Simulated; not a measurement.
Charge transition levels of the B interstitial in AlN, term by term

Computed with an electronic-structure code, DFT PBE, scalar-relativistic, plane waves, PAW. (420 eV cutoff, 3×3×3 k-mesh, Gaussian smearing of 0.01 eV, collinear spin in charge 0, +2 alone)

Host crystal, relaxed:

```xyz
2
Lattice="0.0000 2.2016 2.2016 2.2016 0.0000 2.2016 2.2016 2.2016 0.0000" Properties=species:S:1:pos:R:3 pbc="T T T"
Al    0.0000    0.0000    0.0000
N     3.3024    3.3024    3.3024
```

The B interstitial was set at (0.250, 0.250, 0.250) of the host cell, in a supercell of 8 sites (85 Å³), relaxed at fixed cell in each charge q. The host's Kohn–Sham gap is 3.31 eV and its static dielectric constant 8.7 (mean). For each charge: the supercell's free energy over the neutral one with q electrons exchanged at the valence band top, F(q) − F(0) + qE_v; the image-charge term; and the term that aligns the potential far from the defect with the host's.

```json
{"q": "+2", "F(q) − F(0) + qE_v (eV)": "-7.079", "image charge (eV)": "2.143", "alignment (eV)": "-0.026"}
{"q": "+1", "F(q) − F(0) + qE_v (eV)": "-4.951", "image charge (eV)": "0.536", "alignment (eV)": "0.286"}
{"q": "0", "F(q) − F(0) + qE_v (eV)": "0.000", "image charge (eV)": "0.000", "alignment (eV)": "0.000"}
```

Add the terms and find the levels between neighbouring charges, ε(q/q′) = [A(q′) − A(q)]/(q − q′), with and without the two corrections.

A(q): -4.961 eV for +2, -4.129 eV for +1, 0.000 eV for 0.
```json
{"level": "(+2/+1)", "corrected (eV over E_v)": "0.83", "uncorrected (eV)": "2.13"}
{"level": "(+1/0)", "corrected (eV over E_v)": "4.13", "uncorrected (eV)": "4.95"}
```

As a check, a point charge in a simple cubic cell of this volume has q²αe²/(2εL) = 0.536 q² eV (e² = 14.40 eV Å, α = 2.837, L = 4.40 Å); the shape of the real cell can change it somewhat. The term grows as q², so it pushes donor levels down and acceptor levels up. The program doubts the alignment for q = +2, +1, so levels beside it are uncertain by about that term.

Which of these charges is lowest with the Fermi level at the valence band top, at mid-gap and at the conduction band bottom?

The line A(q) + qE_F that lies lowest gives the charge: +2 at E_F = 0.00 eV, +1 at E_F = 1.66 eV, +1 at E_F = 3.31 eV. (+1/0) falls outside this Kohn–Sham gap, so the change of charge isn't reached within it; the real gap is usually wider and may hold a localised level, while a level that comes from a carrier in the host's bands only marks the band edge and moves with it. In charge +2, 0 the cell has partly filled levels, from a carrier spread over the host's bands, a defect level that the small cell broadens into a band, or a degenerate defect level that the symmetric start can't split, so the levels beside it are doubtful. In charge 0 the extra carrier may sit in the host's bands, sampled away from their edge; a term of -0.82 eV would put the level beside it at that edge (it also undoes corrections that don't apply to a spread carrier) and isn't included above. Charges beyond those computed could lie lower near the band edges.

The neutral defect forms at 8.91 eV with atoms taken from and returned to the elements. What are the formation energies at those three Fermi levels, and what share of sites would hold the defect at 1200 K with E_F at mid-gap, if the host still stood at that temperature?

E_f = E_f(0) + A(q) + qE_F = 3.95, 6.44, 8.10 eV. In the dilute limit the share is exp(−E_f/k_BT) = exp(−6.441/0.1034) = 8.9×10⁻²⁸, leaving out degeneracy and vibrational entropy. This is the B-rich limit; a poorer supply of B, or a competing compound of it, raises E_f. The small cell and the narrow Kohn–Sham gap leave errors of tenths of an eV or more, which change the share by orders of magnitude.

This zinc-blende form isn't the usual stable structure of the compound.

Cost: 7 of the runs behind this needed 0.52 to 4 s of wall time each (median 1.9 s), on 1 to 8 threads of Arm Neoverse V1 or Intel Xeon 6975P-C (Granite Rapids), where recorded. Of these: PBE single point (8 atoms), 0.52 s on 4 threads; PBE relaxation (3 runs, 9 atoms), 1.4 to 3.9 s each on 4 threads. The times give a sense of scale, and aren't a controlled comparison. Some machines were shared with other jobs. The program was a development build.
